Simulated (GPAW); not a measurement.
**HgS: single point with LDA**

The system is HgS.

```
CELL_PARAMETERS angstrom
4.14500 0.00000 0.00000
-2.07250 3.58968 0.00000
0.00000 0.00000 9.49600
ATOMIC_POSITIONS crystal
Hg 0.28020 0.28020 0.00000
Hg 0.00000 0.71980 0.33333
Hg 0.71980 0.00000 0.66667
S 0.51110 0.51110 0.50000
S 0.00000 0.48890 0.83333
S 0.48890 0.00000 0.16667
```

Measurements of this composition are mostly on another form, of space group No. 152.

```yaml
Program: GPAW 26.7.0
Task: single point
Functional: LDA
Potentials_or_basis: the program's PAW data sets (release 1.2.1) made for this functional
Cutoff: 450 eV
Basis: pw
k_mesh: 6 × 6 × 3
Occupations: fermi-dirac, width 0.05 eV
Spin: no spin polarisation
Maxiter: 120
Convergence: default
```

- Pressure: -1.8 GPa
- Largest force: 0.118 eV/Å
- Band gap on the k mesh: 1.31 eV, indirect (least direct gap 1.34 eV)

Forces on the atoms (eV/Å):
```
Hg   0.000 -0.001  0.000
Hg   0.000  0.001  0.000
Hg   0.001  0.000  0.000
S   -0.059 -0.102  0.000
S   -0.059  0.102 -0.001
S    0.118  0.000  0.001
```

Stress tensor (GPa, compression positive):
```
-1.75  0.00  0.00
 0.00 -1.75  0.00
 0.00  0.00 -1.90
```

Levels at points of the mesh, in eV from the valence-band top:
```tsv
k point	band 33	band 34	band 35	band 36	band 37	band 38	band 39	band 40
(0.00, 0.00, 0.00)	-1.43	-0.35	-0.03	-0.03	1.31	3.17	3.17	4.81
(0.50, 0.00, 0.00)	-2.07	-1.14	-0.77	-0.68	1.63	2.88	2.94	3.22
(0.50, 0.50, 0.00)	-2.07	-1.14	-0.77	-0.68	1.63	2.88	2.94	3.22
```

Wall time 93 s on 1 thread of Arm Neoverse V2, with other jobs on the host, peak memory 0.26 GiB.

Caveat: the cutoff is short for stress and forces, so pressures can be off by a GPa or more; spin-orbit coupling is left out, which moves the levels of the heavy elements; an odd mesh through Γ misses points on the zone boundary, where band edges often lie.
